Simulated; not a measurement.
# ZrZnF6: the cost of one run

Program: an electronic-structure code. Level of theory: DFT PBE, scalar-relativistic, plane waves, PAW. These are calculated values, not measurements.

**1. The starting structure**

It takes space group Fm-3m (No. 225, cubic). Conventional cell: a = 8.058 Å, b = 8.058 Å, c = 8.058 Å, α = 90.00°, β = 90.00°, γ = 90.00°. Zr (site symmetry m-3m) has 6 F at 2.01 Å as nearest neighbours. Zn (site symmetry m-3m) is surrounded by 6 F at 2.02 Å. Around F (site symmetry 4mm) lie 1 Zr at 2.01 Å and 1 Zn at 2.02 Å.

Coordinates:

```xyz
8
Lattice="0.0000 4.0289 4.0289 4.0289 0.0000 4.0289 4.0289 4.0289 0.0000" Properties=species:S:1:pos:R:3 pbc="T T T"
Zr    0.0000    0.0000    0.0000
Zn    4.0289    4.0289    4.0289
F     2.0133    4.0289    4.0289
F     6.0445    4.0289    4.0289
F     4.0289    2.0133    4.0289
F     4.0289    6.0445    4.0289
F     4.0289    4.0289    2.0133
F     4.0289    4.0289    6.0445
```

Source of the structure: the Materials Project (structure only).

**2. A first look at the start**

input.yaml reads:

```yaml
crystal:
  lattice:
    - [0.0, 4.0288961, 4.0288961]
    - [4.0288961, 0.0, 4.0288961]
    - [4.0288961, 4.0288961, 0.0]
  atoms:
    - { symbol: Zr, position: [0.0, 0.0, 0.0] }
    - { symbol: Zn, position: [0.5, 0.5, 0.5] }
    - { symbol: F, position: [0.75013986, 0.24986014, 0.24986014] }
    - { symbol: F, position: [0.24986014, 0.75013986, 0.75013986] }
    - { symbol: F, position: [0.24986014, 0.75013986, 0.24986014] }
    - { symbol: F, position: [0.75013986, 0.24986014, 0.75013986] }
    - { symbol: F, position: [0.24986014, 0.24986014, 0.75013986] }
    - { symbol: F, position: [0.75013986, 0.75013986, 0.24986014] }
basis:
  ecutwfc: 420
kpoints:
  mp_grid: { grid: [4, 4, 4] }
hamiltonian:
  xc: pbe
scf:
  occupations: { method: gaussian, width: 0.1 }
output:
  forces: true
  stress: true
  eigenvalues: true
```

The run is started by

```bash
$ dft run input.yaml --threads 4 --pin off --max-ram 5120MiB --backend cpu --events-out ev --progress --plain --runs-dir out
```

Q: Estimate wall time and peak memory on 4 threads of Arm Neoverse N1, shared host.

About 1.6 s, with a peak of 0.51 GiB.
